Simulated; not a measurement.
# AlAs (F-43m): further runs, part 2 of 2

Earlier steps stand in the parts before.

## Step 5: Relaxation of cell and atoms, LDA

The input, input.yaml:

```yaml
crystal:
  lattice:
    - [0.0, 2.8304, 2.8304]
    - [2.8304, 0.0, 2.8304]
    - [2.8304, 2.8304, 0.0]
  atoms:
    - { symbol: As, position: [0.75, 0.75, 0.75] }
    - { symbol: Al, position: [0.0, 0.0, 0.0] }
kpoints:
  mp_grid: { grid: [8, 8, 8] }
scf:
  occupations: { method: fermi_dirac, width: 0.05 }
hamiltonian:
  xc: lda
  pseudopotentials: { kind: all_electron, lapw: { basis_error: 0.001 } }
output:
  forces: true
  stress: true
relax:
  f_tol: 0.005
  max_steps: 60
  cell: {}
```

Potentials or basis: all-electron LAPW, scalar-relativistic.

Launch:

```bash
$ dft run input.yaml --threads 1 --pin off --max-ram 3072MiB --backend cpu --events-out ev --progress --plain --runs-dir out
```

What it wrote:

```text
Warning: RAYON_NUM_THREADS=1 ignored (pool sized by the plan → 1); use --threads N
The last accepted step is kept in <dir> (removed where the run ends without a failure and the disk answers)
LAPW: plane waves up to 8.576 Å⁻¹, error target 1.0e-3 eV per atom; small_component_spin mean_spin; Al in spheres of 1.106 Å, 11 of its electrons in bands, Dirac shells []; As in spheres of 1.271 Å, 23 of its electrons in bands, Dirac shells [] (how accurate: hamiltonian.pseudopotentials.lapw.basis_error, Limitations)
Engine: dft, x86_64-unknown-linux-gnu
Pseudopotentials: kind: all_electron
Pseudopotential: As, LAPW, valence charge 23, lapw/all_electron/scalar/gaussian/As, Koelling and Harmon's equation, gaussian nucleus
Pseudopotential: Al, LAPW, valence charge 11, lapw/all_electron/scalar/gaussian/Al, Koelling and Harmon's equation, gaussian nucleus
Functional definition: SPW92
  exchange = slater_x
  correlation = pw_c
Crystal: 2 atoms, lattice volume = 45.350 Å³
Basis set: ecut = 280.23139689298563 eV, 531 PW (Γ), exchange–correlation at level 2
Bands: 21, of which v1, the nominal top of the filled ones, is band 17 counted from 1 (16 counted from 0)
Symmetry: 24 space group operations
Space group: F-43m (ITA 216), of the structure as read, at distance tolerance 3.6e-5 Å
k-points: 29 of 512 (time reversal used)
Non-local potential: As, projectors of the file, none
Non-local potential: Al, projectors of the file, none
Initial density: superposition of atomic densities (chi_scale 0.1, normalization cell, long waves kept (reshape's long-wave potential 0.00 eV rms))
Initial wavefunctions: plane waves of lowest kinetic energy (no species holds an atomic orbital)
Functional: x = slater, c = lda
iter 1 solved again at ethr=2.72e-3 eV; its pass at ethr=1.00e-1 eV (dr2=9.24e-1 eV) is discarded
SCF iter   1: F=—  HF=-68025.777622 eV  |F-HF|=—  |Δ(HF+E_count)|=         —  Δρ=3.69e-2  dr2=9.25e-1  ethr=2.72e-3  ⟨swp⟩=2.0  Hψ=3967  notcnv=0
preconditioner: auto → none  [insulator: Δε(μ)=1.980 eV  Ē_g=10.169 eV  σ=0.050 eV  W_gap=1.00  n_scr=14 (ndim 8)  ℏωp=15.6 eV  f_vac=0.009  D(μ)=0.00/eV (n_scr^D=0)  ε∞_Penn≈3.4]
iter 2 solved again at ethr=1.91e-4 eV; its pass at ethr=2.72e-3 eV (dr2=6.49e-2 eV) is discarded
SCF iter   2: F=—  HF=-68025.507079 eV  |F-HF|=—  |Δ(HF+E_count)|=   2.71e-1  Δρ=1.28e-2  dr2=6.47e-2  ethr=1.91e-4  ⟨swp⟩=2.0  Hψ=3069  notcnv=0
SCF iter   3: F=—  HF=-68025.487727 eV  |F-HF|=—  |Δ(HF+E_count)|=         —  Δρ=4.39e-3  dr2=9.21e-3  ethr=1.90e-4  ⟨swp⟩=2.0  Hψ=1771  notcnv=0
[... 27 lines left out ...]
SCF iter   3: F=-68025.487665 eV  HF=-68025.487665 eV  |F-HF|=4.37e-11  |Δ(HF+E_count)|=   2.97e-8  Δρ=3.63e-6  dr2=4.61e-9  ethr=1.36e-11  ⟨swp⟩=2.0  Hψ=2935  notcnv=0
SCF 3 converged in 3 iterations: F = -68025.487665 eV  dr2 = 4.61e-9
relax step   3: F+E_penalty+E_count = -68025.48766459 eV  Δ(F+E_penalty+E_count) = -5.384e-5 eV  max|allowed force component| = 2.255e-17 eV/Å  Δτ_max = 0.0000 Å  P = +0.005 GPa  Ω = 44.586 Å³  (3 SCF iters, accepted)
iter 1 solved again at ethr=1.36e-11 eV; its pass at ethr=1.00e-1 eV (dr2=4.61e-9 eV) is discarded
SCF iter   1: F=—  HF=-68025.487665 eV  |F-HF|=—  |Δ(HF+E_count)|=         —  Δρ=3.64e-6  dr2=4.61e-9  ethr=1.36e-11  ⟨swp⟩=4.3  Hψ=2896  notcnv=0
SCF iter   2: F=-68025.487665 eV  HF=-68025.487665 eV  |F-HF|=3.64e-10  |Δ(HF+E_count)|=   6.98e-9  Δρ=1.87e-6  dr2=1.22e-9  ethr=1.36e-11  ⟨swp⟩=2.0  Hψ=1656  notcnv=0
SCF 4 converged in 2 iterations: F = -68025.487665 eV  dr2 = 1.22e-9
relax step   4: F+E_penalty+E_count = -68025.48766465 eV  Δ(F+E_penalty+E_count) = -6.787e-8 eV  max|allowed force component| = 2.197e-17 eV/Å  Δτ_max = 0.0000 Å  P = +0.005 GPa  Ω = 44.586 Å³  stress off target by 5.00e-3 GPa  SCF on the basis re-selected at this cell (its energy is not comparable with the rows above)  (2 SCF iters)
basis re-selected at this cell: Δ(F+E_penalty+E_count) = -6.787e-8 eV, ΔP = -0.000 GPa vs the last step (what re-selecting the basis moved, after the strain that the cell walked since its last selection, with what the two solves' SCF thresholds leave and, on support functions, any second-order correction that the steps lacked; it is no measure of the basis error at this ecutwfc). This SCF's stress stands 5.00e-3 GPa from its target on what of the cell is left free (relax.cell.stress_tol is 5.00e-2 GPa) and its largest allowed force component is 2.20e-17 eV/Å (relax.f_tol is 5.00e-3 eV/Å): within both
SCF converged after 2 iterations
Free energy (F): -68025.487665 eV
Harris-Foulkes:  -68025.487665 eV  (|F-HF|=3.64e-10)
Internal energy: -68025.487665 eV  (E = F + TS)
E sigma→0 (E₀):  -68025.487665 eV
Entropy (-TS):   -0.000000 eV (-0.000 meV/atom)
Fermi energy:    7.992562 eV
--- Per-component energies (eV) ---
  E_band       = -1850.956669
  E_kinetic    = 69380.219699
  E_xc         = -2680.416394
  E_electrostatic = -134725.290970  (all electrons and nuclei)
  E_smearing   = -0.000000  (= −TS)
  E_closure    = 0.000000  (closes the sum)
  E_atoms      = -68014.968535  (free atoms, spherical and without spin; not in F)
  Σ components = -68025.487665   (vs F -68025.487665, Δ=0.00e0)
  Basis errors (estimates in eV, not in F): energy 4.4e-4 per atom: plane waves 4.0e-4 (2.4e-4 summed), levels above the bands 2.4e-34, relativity 4.3e-9, radial functions 3.7e-5, core shells 5.3e-11; eigenvalues (radial functions only) 4.5e-7; not estimated: angular momenta, meshes, grids; target (lapw.basis_error) 1.0e-3; muffin-tin radii Al 1.100 Å, As 1.264 Å
--- Forces (eV/Å), atoms counted from 1 ---
  atom   1  As    -0.00000000    -0.00000000    -0.00000000
  atom   2  Al     0.00000000     0.00000000     0.00000000
  max |Σ_I F_I| component: 5.84e-18 eV/Å
--- Stress (GPa, compression-positive) ---
        0.005000       0.000000       0.000000
        0.000000       0.005000       0.000000
        0.000000       0.000000       0.005000
  P = ⅓ Tr σ = 0.0050 GPa (0.050 kbar)
--- Relaxed structure (3 steps of the walk, 3 accepted, 1 SCFs on fresh bases) ---
  F+E_penalty+E_count = -68025.48766465 eV   max|allowed force component| = 2.197e-17 eV/Å   (the final SCF, on the basis selected at the relaxed cell)
  cell:  # Å, volume = 44.5864 Å³
    - [4.076297626316474e-34, 2.8144322959093406, 2.8144322959093406]
    - [2.8144322959093406, 7.133520846053826e-34, 2.8144322959093406]
    - [2.8144322959093406, 2.8144322959093406, 1.7324264911845005e-33]
  atoms:
    - { symbol: As, position: [0.75, 0.75, 0.75] }
    - { symbol: Al, position: [2.0342453585739375e-34, -2.3602916529795166e-34, -1.949189803511613e-34] }
```

Run time: 12 s. Hardware: 1 thread of Intel Xeon Platinum 8559C (Emerald Rapids), shared host; peak memory 0.33 GiB.

What came out:

| Quantity | Value |
| --- | --- |
| Free energy | -68025.4877 eV |
| Relaxed volume | 22.29 Å³/atom |
| Relaxed cell | a = 3.980 Å, b = 3.980 Å, c = 3.980 Å, α = 60.00°, β = 60.00°, γ = 60.00° |
| Space group after relaxing (to 0.05 Å) | F-43m (No. 216) |
| Energy gained by relaxing | 1.5 meV/atom |
| Ionic steps | 4 |
| Pressure after relaxing | 0.0 GPa |
| Band gap on the k mesh | 1.32 eV |

The path:
```
step  energy change (eV)  largest force (eV/Å)  volume (Å³)
   1              0.0000                0.0000        45.35
   2             -0.0029                0.0000        44.69
   3             -0.0030                0.0000        44.59
   4             -0.0030                0.0000        44.59
```

Final structure:
```
CELL_PARAMETERS angstrom
0.00000 2.81443 2.81443
2.81443 0.00000 2.81443
2.81443 2.81443 0.00000
ATOMIC_POSITIONS crystal
As 0.75000 0.75000 0.75000
Al 0.00000 0.00000 0.00000
```

## Step 6: Overview

| task | level | cell | cutoff (eV) | smearing | gap on the mesh (eV) | pressure (GPa) | relaxed volume (Å³/atom) |
| --- | --- | --- | --- | --- | --- | --- | --- |
| single point | PBE | as given | 257 | gaussian 0.015 eV | 1.44 | 2.6 | - |
| single point | PBE | as given | 257 | gaussian 0.016 eV | 1.44 | 2.6 | - |
| relaxation of cell and atoms | PBE+D3(BJ) | relaxed | - | fermi-dirac 0.05 eV | 1.45 | 0.0 | 22.71 |
| relaxation of cell and atoms | LDA | relaxed | - | fermi-dirac 0.05 eV | 1.32 | 0.0 | 22.29 |

Alike in all rows: potentials or basis all-electron LAPW, scalar-relativistic; no spin polarisation; k mesh 8 × 8 × 8; basis error allowed 0.001 eV/atom.

Compare energies only between runs with the same functional and basis.
